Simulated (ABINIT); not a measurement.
A run of ABINIT 10.8.3 (patched build) is set up as follows.

run.abi

```
# Pseudopotentials
pp_dirpath "./"
pseudos "Ti.upf, Si.upf"

# Structure
acell 3.798949 2.8002737365 2.8002737365 Angstrom
rprim
     1.0000000000     0.0000000000     0.0000000000
     0.0000000000     0.6451858533     0.7640256637
     0.0000000000    -0.6451858533     0.7640256637
ntypat 2
znucl 22 14
natom 2
typat 1 2
xred
     0.0000000000     0.0448360000     0.0448360000
     0.5000000000     0.5566640000     0.5566640000
chkprim 0
chksymtnons 0
tolsym 1.0e-6

# Plane-wave basis
ecut 42.0

# k points
kptopt 1
ngkpt 7 10 10
nshiftk 1
shiftk 0.0 0.0 0.0

# Exchange and correlation
ixc 11

# Bands and occupations
nband 12
occopt 3
tsmear 0.00183747

# SCF cycle
nstep 100
tolvrs 1.0e-10

# Output
iomode 3
prtwf 0
prtden 0
prteig 0
prtebands 0
enunit 2
```

Potentials or basis: unnamed-code NC PBE.

Launch:

```bash
$ abinit run.abi > log 2>&1
```

(1) Predict the band gap on the k mesh.

(2) Predict the largest force.

(3) Predict the pressure.

## Answers

(1) none (metal or under the smearing width).

(2) 0.045 eV/Å.

(3) -0.2 GPa.

Time and hardware: the PBE single point behind this (2 atoms in its input) needed 2.2 min on one thread of Arm Neoverse V1. The host was shared with other jobs, which can slow a run.
